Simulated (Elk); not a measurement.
# TaS2 (P-3m1) in Elk: reference runs, part 2 of 2

Elk 11.2.3 (patched build).

## Step 3: Single point, PBE (atoms moved at random, drawn with an rms of 0.05 Å)

elk.in

```
tasks
  0

xctype
  20

rgkmax
  8.0

gmaxvr
  14.0

lmaxapw
  9

lmaxo
  8

nrmtscf
  1.5

nempty
  8

epspot
  1e-06

epsengy
  1e-05

maxscl
  120

stype
  3

swidth
  0.001837466

tforce
  .true.

sppath
  './'

avec
  6.33058251750 0.00000000000 0.00000000000
  -3.16529125875 5.48244528095 0.00000000000
  0.00000000000 0.00000000000 11.07379509031

atoms
  2
  'Ta.in'
  1
  0.0041220000 0.0003100000 0.0021190000   0.000 0.000 0.000
  'S.in'
  2
  0.6660240000 0.3321890000 0.7485360000   0.000 0.000 0.000
  0.3246580000 0.6644960000 0.2458150000   0.000 0.000 0.000

ngridk
  9 9 5
```

Ta.in

```
 'Ta'                                       : spsymb
 'tantalum'                                 : spname
  -73.0000                                  : spzn
   329847.8435                              : spmass
  0.234082E-06    2.3500    44.8877    700    : rminsp, rmt, rmaxsp, nrmt
  21                                        : nstsp
   1   0   1   2.00000  T                   : nsp, lsp, ksp, occsp, spcore
   2   0   1   2.00000  T
   2   1   1   2.00000  T
   2   1   2   4.00000  T
   3   0   1   2.00000  T
   3   1   1   2.00000  T
   3   1   2   4.00000  T
   3   2   2   4.00000  T
   3   2   3   6.00000  T
   4   0   1   2.00000  T
   4   1   1   2.00000  T
   4   1   2   4.00000  T
   4   2   2   4.00000  T
   4   2   3   6.00000  T
   4   3   3   6.00000  F
   4   3   4   8.00000  F
   5   0   1   2.00000  F
   5   1   1   2.00000  F
   5   1   2   4.00000  F
   5   2   2   3.00000  F
   6   0   1   2.00000  F
   1                                        : apword
    0.1500   0  F                           : apwe0, apwdm, apwve
   0                                        : nlx
   7                                        : nlorb
   0   2                                    : lorbl, lorbord
    0.1500   0  F                           : lorbe0, lorbdm, lorbve
    0.1500   1  F
   1   2                                    : lorbl, lorbord
    0.1500   0  F                           : lorbe0, lorbdm, lorbve
    0.1500   1  F
   2   2                                    : lorbl, lorbord
    0.1500   0  F                           : lorbe0, lorbdm, lorbve
    0.1500   1  F
   3   2                                    : lorbl, lorbord
    0.1500   0  F                           : lorbe0, lorbdm, lorbve
    0.1500   1  F
   3   2                                    : lorbl, lorbord
    0.1500   0  F                           : lorbe0, lorbdm, lorbve
   -0.8655   0  T
   0   2                                    : lorbl, lorbord
    0.1500   0  F                           : lorbe0, lorbdm, lorbve
   -2.6690   0  T
   1   2                                    : lorbl, lorbord
    0.1500   0  F                           : lorbe0, lorbdm, lorbve
   -1.3498   0  T
```

S.in

```
 'S'                                        : spsymb
 'sulphur'                                  : spname
  -16.0000                                  : spzn
   58450.91931                              : spmass
  0.500000E-06    1.8500    35.5775    400    : rminsp, rmt, rmaxsp, nrmt
   7                                        : nstsp
   1   0   1   2.00000  T                   : nsp, lsp, ksp, occsp, spcore
   2   0   1   2.00000  T
   2   1   1   2.00000  T
   2   1   2   4.00000  T
   3   0   1   2.00000  F
   3   1   1   2.00000  F
   3   1   2   2.00000  F
   1                                        : apword
    0.1500   0  F                           : apwe0, apwdm, apwve
   0                                        : nlx
   3                                        : nlorb
   0   2                                    : lorbl, lorbord
    0.1500   0  F                           : lorbe0, lorbdm, lorbve
    0.1500   1  F
   1   2                                    : lorbl, lorbord
    0.1500   0  F                           : lorbe0, lorbdm, lorbve
    0.1500   1  F
   0   2                                    : lorbl, lorbord
    0.1500   0  F                           : lorbe0, lorbdm, lorbve
   -0.6346   0  T
```

Potentials or basis: APW+lo.

The run is started by

```console
> OMP_NUM_THREADS=4 elk
```

INFO.OUT:

```text
┌─────────────────────────┐
│ Elk code version 11.2.3 │
└─────────────────────────┘

All units are atomic (Hartree, Bohr, etc.)

┌─────────────────────────────────────────────────┐
│ Ground-state run starting from atomic densities │
└─────────────────────────────────────────────────┘

Lattice vectors :
   6.330582517       0.000000000       0.000000000
  -3.165291259       5.482445281       0.000000000
   0.000000000       0.000000000       11.07379509

Reciprocal lattice vectors :
  0.9925129780      0.5730276350      -0.000000000
   0.000000000       1.146055270       0.000000000
   0.000000000      -0.000000000      0.5673922315

Unit cell volume      :    384.3390063
Brillouin zone volume :   0.6453943248

Muffin-tin inner radius fraction :   0.1000000000E-01

Nuclei treated as point charges

Species : 1 (Ta)
 parameters loaded from : Ta.in
 name : tantalum
 nuclear charge    :   -73.00000000
 electronic charge :    73.00000000
 atomic mass :    329847.8435
 muffin-tin radius :    2.350000000
 number of radial points in muffin-tin :   1049
 inner part over the whole radius :   0.9845370586E-02
 number on inner part of muffin-tin    :    756
 approximate nuclear radius :   0.1005189763E-03
 number of mesh points to nuclear radius :    411
 atomic positions (lattice), magnetic fields (Cartesian) :
[... 142 lines left out ...]
 electron-nuclear            :     -38633.174745147
 Madelung                    :     -20455.960328168
 xc potential                :     -476.38786793656
 exchange                    :     -363.15017752836
 correlation                 :     -5.6968410660705
 electron entropic           :    -0.34676901203700E-03
 total energy                :     -16426.013077640
[... 9 lines left out ...]
Charges :
 core                        :    66.00000000
 valence                     :    39.00000000
 interstitial                :    7.782619046
 muffin-tins (core leakage)
  species : 1 (Ta)
   atom 1                    :    70.01319656     (  0.5270683147E-05)
  species : 2 (S)
   atom 1                    :    13.58842994     (  0.7210622798E-03)
   atom 2                    :    13.61575445     (  0.7227672139E-03)
 total in muffin-tins        :    97.21738095
 total calculated charge     :    104.9984911
 total charge                :    105.0000000
 error                       :   0.1508923350E-02

RMS change in Kohn-Sham potential (target) :   0.3223189061     (  0.1000000000E-05)
Absolute change in total energy (target)   :   0.3779582873     (  0.1000000000E-04)

[... 14 loops left out; their totals and residuals stand in TOTENERGY.OUT and RMSDVS.OUT ...]

┌──────────────────┐
│ Loop number : 17 │
└──────────────────┘

Energies :
 Fermi                       :     0.31430322716738
 sum of occupied eigenvalues :     -10009.951517576
 electron kinetic            :      18344.338273561
 core electron kinetic       :      17728.393993123
 Coulomb                     :     -34399.956334719
 Coulomb potential           :     -27872.334334705
 nuclear-nuclear             :     -1148.4266418810
 electron-nuclear            :     -38648.828729547
 Madelung                    :     -20463.789167367
 xc potential                :     -481.95545643121
 exchange                    :     -363.29620010987
 correlation                 :     -5.7032650881358
 electron entropic           :    -0.56512319687485E-03
 total energy                :     -16424.618091480
[... 9 lines left out ...]
Charges :
 core                        :    66.00000000
 valence                     :    39.00000000
 interstitial                :    7.725116949
 muffin-tins (core leakage)
  species : 1 (Ta)
   atom 1                    :    70.37605253     (  0.4985186564E-05)
  species : 2 (S)
   atom 1                    :    13.43751134     (  0.7224095791E-03)
   atom 2                    :    13.46131918     (  0.7248270990E-03)
 total in muffin-tins        :    97.27488305
 total calculated charge     :    104.9985075
 total charge                :    105.0000000
 error                       :   0.1492496951E-02

RMS change in Kohn-Sham potential (target) :   0.1003260724E-06 (  0.1000000000E-05)
Absolute change in total energy (target)   :   0.7871854905E-05 (  0.1000000000E-04)

Convergence targets achieved

┌──────────────────┐
│ Loop number : 18 │
└──────────────────┘
```

EVALCORE.OUT:

```text
Species :    1 (Ta), atom :    1
 n =  1, l =  0, k =  1 :   -2472.046552
 n =  2, l =  0, k =  1 :   -424.0611086
 n =  2, l =  1, k =  1 :   -405.2073359
 n =  2, l =  1, k =  2 :   -358.5226259
 n =  3, l =  0, k =  1 :   -96.78512470
 n =  3, l =  1, k =  1 :   -88.41675682
 n =  3, l =  1, k =  2 :   -78.36556415
 n =  3, l =  2, k =  2 :   -64.25774281
 n =  3, l =  2, k =  3 :   -62.06871531
 n =  4, l =  0, k =  1 :   -19.36273729
 n =  4, l =  1, k =  1 :   -15.91414968
 n =  4, l =  1, k =  2 :   -13.59994623
 n =  4, l =  2, k =  2 :   -7.939024455
 n =  4, l =  2, k =  3 :   -7.513916807

Species :    2 (S), atom :    1
 n =  1, l =  0, k =  1 :   -87.87247740
 n =  2, l =  0, k =  1 :   -7.250277397
 n =  2, l =  1, k =  1 :   -5.251733629
 n =  2, l =  1, k =  2 :   -5.205379386

Species :    2 (S), atom :    2
 n =  1, l =  0, k =  1 :   -87.87402946
 n =  2, l =  0, k =  1 :   -7.252729460
 n =  2, l =  1, k =  1 :   -5.254095658
 n =  2, l =  1, k =  2 :   -5.207746980
```

It took 10 min on 4 threads of Arm Neoverse N1, shared host; peak memory 0.3 GiB.

Spin-orbit coupling is left out, which matters for the levels of Ta.
